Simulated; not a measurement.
**CrB₂: what changed settings do**

The reference input for the program (plane-wave DFT with PAW):

```yaml
crystal:
  lattice:
    - [2.9700019705, 0.0, 0.0]
    - [-1.4850009853, 2.5720971558, 0.0]
    - [0.0, 0.0, 3.07]
  atoms:
    - { symbol: Cr, position: [0.0, 0.0, 0.0], spin: 3.0 }
    - { symbol: B, position: [0.3333333333, 0.6666666667, 0.5] }
    - { symbol: B, position: [0.6666666667, 0.3333333333, 0.5] }
basis:
  ecutwfc: 420
kpoints:
  mp_grid: { grid: [6, 6, 6] }
hamiltonian:
  xc: pbe
scf:
  occupations: { method: gaussian, width: 0.1 }
  lower_state_search: "off"
output:
  forces: true
  stress: true
  eigenvalues: true
  populations: true
magnetization:
  spin_polarized: true
```

Command:

```bash
dft run input.yaml --threads 1 --pin off --max-ram 1331MiB --backend cpu --events-out ev --progress --plain --runs-dir out
```

The run converges in 15 SCF iterations on 28 irreducible k-points: pressure -3.79 GPa, no gap, cell moment 1.33 μB.

Settings here are deliberately varied, not converged. Each trial's input is given as a difference from the reference's; energies are extrapolated to zero smearing where there is one, and pressure is positive in compression.

Question: Trial 1:

```diff
 crystal:
   atoms:
-    - { symbol: Cr, position: [0.0, 0.0, 0.0], spin: 3.0 }
+    - { symbol: Cr, position: [0.0, 0.0, 0.0], spin: 1.37 }
 basis:
-  ecutwfc: 420
+  ecutwfc: 250
+  ecutrho_ratio: 3
 hamiltonian:
-  xc: pbe
+  xc: rpbe
 scf:
-  occupations: { method: gaussian, width: 0.1 }
+  occupations: { method: gaussian, width: 0.0052 }
```

How does this run end?

Answer: The run converges in 44 SCF iterations on 28 irreducible k-points: pressure 3.46 GPa (unreliable at so low a cutoff), no gap, cell moment 1.36 μB. It warns that the cutoff lies under the recommended one, 420 eV for these potentials.

Question: Trial 2:

```diff
 crystal:
   atoms:
-    - { symbol: Cr, position: [0.0, 0.0, 0.0], spin: 3.0 }
+    - { symbol: Cr, position: [0.0, 0.0, 0.0], spin: 1.37 }
 kpoints:
-  mp_grid: { grid: [6, 6, 6] }
+  mp_grid: { kspacing: 0.55 }
 hamiltonian:
-  xc: pbe
+  xc: blyp
```

What happens?

Answer: The run converges in 41 SCF iterations on 15 irreducible k-points: pressure 4.65 GPa, no gap, cell moment 1.41 μB.

Wall-clock times with 3 atoms in the input: PBE single point, 7.2 s; RPBE single point, 11 s; BLYP single point, 11 s. They ran on one thread (processor not recorded). The times give a sense of scale, and aren't a controlled comparison. The program was a development build.
